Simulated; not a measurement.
# Strain response of Al₂Os

The calculation used DFT PBEsol, scalar-relativistic, plane waves, PAW. (420 eV cutoff, 12×12×4 k-mesh, Gaussian smearing of 0.02 eV, no spin polarisation)

Reference structure (relaxed):

```
Al Os
1.0
     3.15549    0.00000    0.00000
     0.00000    3.15549    0.00000
     0.00000    0.00000    8.29695
Al Os
4 2
Direct
  0.00000 0.00000 0.33854
  0.50000 0.50000 0.16146
  0.50000 0.50000 0.83854
  0.00000 0.00000 0.66146
  0.00000 0.00000 0.00000
  0.50000 0.50000 0.50000
```

Deformation: uniaxial strain along a, with the lengths of b and c and the atoms relaxed and the angles held, all within the symmetry that the strain leaves. Energies are extrapolated to zero smearing. Stress is positive in compression, on the Cartesian axes of the cell above. Gaps are Kohn–Sham gaps over the whole zone.

Spin-orbit coupling is left out, which matters for the bands and energies of heavy elements.

| strain (%) | ΔE (meV/atom) | a (Å) | b (Å) | c (Å) | σxx (GPa) | σyy (GPa) | σzz (GPa) | gap (eV) |
| --- | --- | --- | --- | --- | --- | --- | --- | --- |
| -4.5 | 26.8 | 3.013 | 3.201 | 8.389 | 14.21 | -0.01 | 0.03 | 0.09 |
| -3.0 | ? | 3.061 | ? | ? | ? | ? | ? | ? |
| -1.5 | ? | 3.108 | ? | ? | ? | ? | ? | ? |
| +0.0 | 0.0 | 3.155 | 3.155 | 8.297 | 0.03 | 0.03 | 0.01 | 0.27 |
| +1.5 | 2.5 | 3.203 | 3.142 | 8.266 | -3.92 | 0.03 | 0.03 | 0.23 |
| +3.0 | 9.9 | 3.250 | 3.128 | 8.239 | -7.56 | 0.00 | -0.04 | 0.08 |
| +4.5 | 21.6 | 3.297 | 3.114 | 8.211 | -10.83 | 0.02 | -0.03 | metal |

Q: Fill in the row at -3.0 %.

A: ΔE 11.5 meV/atom; b 3.186 Å; c 8.357 Å; σxx 9.06 GPa; σyy -0.02 GPa; σzz 0.03 GPa; gap 0.20 eV.

Q: Fill in the row at -1.5 %.

A: ΔE 2.8 meV/atom; b 3.170 Å; c 8.326 Å; σxx 4.35 GPa; σyy 0.00 GPa; σzz 0.03 GPa; gap 0.29 eV.

Run times: 13 of the runs behind this (inputs of 6 atoms) took 13 s to 1.7 min of wall time each (median 49 s), on one thread (processor not recorded). Among them: PBEsol single point, 13 s; PBEsol cell relaxation (6 runs), 81 s to 1.7 min each. The times give a sense of scale, and aren't a controlled comparison. The program was a development build.
